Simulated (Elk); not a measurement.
## SmZn: density and ELF between two neighbours

```yaml
crystal:
  lattice:
    - [3.62381, 0.00000, 0.00000]
    - [0.00000, 3.62381, 0.00000]
    - [0.00000, 0.00000, 3.62381]
  atoms:
    - { symbol: Sm, position: [0.00000, 0.00000, 0.00000] }
    - { symbol: Zn, position: [0.50000, 0.50000, 0.50000] }
```

Atom numbers follow the list: Sm1, Zn2.

Structure from Materials Project entry mp-2165 (possibly hypothetical), not relaxed further.

Semilocal functionals without a Hubbard term describe localised f shells poorly; where the shell is localised, the real material differs.

Runs of this kind can end on a higher state of the open shell or of the magnetic order, so this needn't be the ground state of the method.

Spin–orbit coupling is left out, though it moves levels of the heavy atoms by tenths of an eV or more.

The calculation used Elk 11.2.3 with local patches, DFT, PBE, all-electron APW+lo, Dirac cores, scalar-relativistic bands.

Numerical set-up: a Γ-centred 8×8×8 k mesh, Fermi–Dirac smearing of 0.0816 eV, R·Kmax = 8 on the mean sphere radius, lmax = 10, spin-polarised from start moments Sm1 up, ending with a cell moment of 6.07 μB; no run of a second program bears this one out, and levels, gaps and moments can depend on Elk's basis and start.

The line runs from the nucleus of Zn2 to its nearest neighbour, Sm1 or a periodic image of it, 3.138 Å away.

Sphere radii: Sm 2.80, Zn 2.40 bohr.

The ELF can kink where the line crosses a sphere's surface.

Rows next to the minimum are withheld:

```csv
x (Å),density (e/Å³),ELF,spin density (μB/Å³)
0.106,503,0.78,-0.0294
0.213,66.7,0.31,-0.0227
0.319,36,0.75,-0.0113
0.426,15,0.73,-0.00544
0.532,5.85,0.56,-0.00298
0.638,2.43,0.36,-0.00131
0.745,1.14,0.23,0.000268
0.851,0.629,0.18,0.00182
0.957,0.398,0.18,0.00329
1.064,0.281,0.22,0.00468
2.021,0.475,0.43,0.0789
2.128,0.778,0.59,0.136
2.234,1.29,0.68,0.243
2.340,2.11,0.67,0.45
2.447,3.42,0.55,0.859
2.553,5.87,0.38,1.7
2.660,13,0.42,3.49
2.766,38.8,0.70,7.26
2.872,96.6,0.67,13.7
2.979,325,0.45,15.9
```

**Question.** Where is the density lowest on the line, and how low?

**Answer.** 0.15 e/Å³, about 1.54 Å from Zn2, where the ELF is 0.15.

Time and hardware: the Elk run behind this (2 atoms in its input) took 2.9 min (wall time) on one thread (processor not recorded).
